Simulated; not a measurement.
**CaF2 (Fluorite): relaxation of cell and atoms with PBEsol**

Crystal: CaF2 (Fluorite).

```xyz
3
Lattice="0.0000 2.7310 2.7310 2.7310 0.0000 2.7310 2.7310 2.7310 0.0000" Properties=species:S:1:pos:R:3 pbc="T T T"
Ca    0.0000    0.0000    0.0000
F     4.0965    4.0965    4.0965
F     1.3655    1.3655    1.3655
```

```json
{
 "Program": "unnamed code",
 "Task": "relaxation of cell and atoms",
 "Functional": "PBEsol",
 "Potentials or basis": "all-electron LAPW, scalar-relativistic",
 "Basis error allowed": "0.002 eV/atom",
 "k mesh": "8 × 8 × 8",
 "Occupations": "fermi-dirac, width 0.05 eV",
 "Spin": "no spin polarisation",
 "Target pressure": "10 GPa"
}
```

- Relaxed volume: 12.09 Å³/atom
- Relaxed cell: a = 3.715 Å, b = 3.715 Å, c = 3.715 Å, α = 60.00°, β = 60.00°, γ = 60.00°
- Space group after relaxing (to 0.05 Å): Fm-3m (No. 225)
- Energy change on relaxing (the enthalpy is what falls): +32.0 meV/atom
- Ionic steps: 5
- Pressure after relaxing: 10.0 GPa
- Band gap on the k mesh: 7.80 eV

The path:
```csv
step,energy change (eV),largest force (eV/Å),volume (Å³)
1,0.0000,0.0000,40.74
2,0.1040,0.0000,36.14
3,0.0946,0.0000,36.29
4,0.0961,0.0000,36.26
5,0.0961,0.0000,36.26
```

Final structure:
```
Ca F
1.0
     0.00000    2.62707    2.62707
     2.62707    0.00000    2.62707
     2.62707    2.62707    0.00000
Ca F
1 2
Direct
  0.00000 0.00000 0.00000
  0.75000 0.75000 0.75000
  0.25000 0.25000 0.25000
```

Wall time 5.9 s on 2 threads of Intel(R) Xeon(R) 6975P-C (Granite Rapids), with other jobs on the host, peak memory 0.32 GiB.

A k mesh can miss the band edges.
